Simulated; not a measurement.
**Sr₃AlO₄F — coordination and 87Sr quadrupole coupling**

Cell: a Materials Project structure (computed, not necessarily an observed phase), atoms as given.

Space group I4/mcm (No. 140); a = 6.8358, c = 11.2626 Å.

| site | Wyckoff | site symmetry | x | y | z |
| --- | --- | --- | --- | --- | --- |
| Sr1 | 8h | m.2m | 0.8313 | 0.3313 | 0.5000 |
| Sr5 | 4a | 422 | 0.0000 | 0.0000 | 0.2500 |
| Al | 4b | -42m | 0.0000 | 0.5000 | 0.2500 |
| O | 16l | ..m | 0.8578 | 0.3578 | 0.1481 |
| F | 4c | 4/m.. | 0.0000 | 0.0000 | 0.5000 |

One atom of each set is listed; the run and its k-mesh use a cell of 18 atoms with edges of 7.42, 7.42, 7.42 Å.

The numbers come from a DFT calculation (PBE, plane waves and PAW, scalar-relativistic, 420 eV cutoff, Γ-centred 4×4×4 k-points, Fermi–Dirac smearing 0.02 eV).

Q(87Sr) = 305.0 mb.

Task: Rank these Sr sites by |C_Q|, smallest first.
A. Sr5: 2 F at 2.82 Å, 8 O at 2.87 Å
B. Sr1: 6 O at 2.47–2.71 Å, 2 F at 2.54 Å

Result: B (22.6 MHz, η = 0.01), A (35.3 MHz, η = 0.00).

An axis of threefold or higher order runs through Sr5, so V_zz lies along it and η is zero. Like point charges on the first shell alone (each adding as 1/d³) would put Sr1 above Sr5: the covalent part of each bond and the atoms beyond the first shell count as well.

Without spin–orbit coupling (the program notes it for Sr) the gradients can shift by some per cent, and by up to a factor of two, as the program warns.

The run behind this (18 atoms in its input) took 34 s (wall time) on one thread of Arm Neoverse V1. Launch command: `dft run input.yaml --threads 1 --pin off --max-ram 2560MiB --backend cpu --events-out ev --progress --plain --runs-dir out`. The host was shared, so the time is rough. The program was a development build.
